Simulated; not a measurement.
Runs of the program on PIr2. Symmetry: Fm-3m, No. 225, cubic system. Conventional cell: a = 5.535 Å, b = 5.535 Å, c = 5.535 Å, α = 90.00°, β = 90.00°, γ = 90.00°. Ir (site symmetry -43m) is surrounded by 4 P at 2.40 Å. P (site symmetry m-3m) is surrounded by 8 Ir at 2.40 Å.

| level | gap on the mesh (eV) | pressure (GPa) | relaxed volume (Å³/atom) |
| --- | --- | --- | --- |
| PBE | none | 0.0 | (a) |
| PBE+D3(BJ) | none | 0.0 | 14.15 |
| PBE+D4 | none | 0.0 | 14.13 |
| PBE+D3(BJ)-ATM | none | 0.0 | 14.23 |

Alike in all rows: task relaxation of cell and atoms; potentials or basis built-in PAW; no spin polarisation; cell relaxed; k mesh 8 × 8 × 8; cutoff (eV) 420; smearing fermi-dirac 0.05 eV.

Q: Fill in the values left out.

A: (a) 14.53.

Caveats: the plane-wave basis is chosen anew once the cell has moved, so the energies of steps on either side of that aren't comparable; pairwise dispersion overbinds metals, which lowers pressure and volume (some runs).

A k mesh can miss the band edges, and the runs leave out spin-orbit coupling on Ir.

A gap of «none» marks a metal or a gap under the smearing width.

Timing: 4 timed runs behind this (inputs of 3 atoms) took 2.6 to 5.2 s of wall time each, on 2 threads of Arm Neoverse V2. Among them: PBE+D4 cell relaxation, 2.6 s; PBE+D3(BJ) cell relaxation, 3.9 s; PBE cell relaxation, 5.2 s. The times give a sense of scale, and aren't a controlled comparison. The hosts were shared with other jobs. The program was a development build.
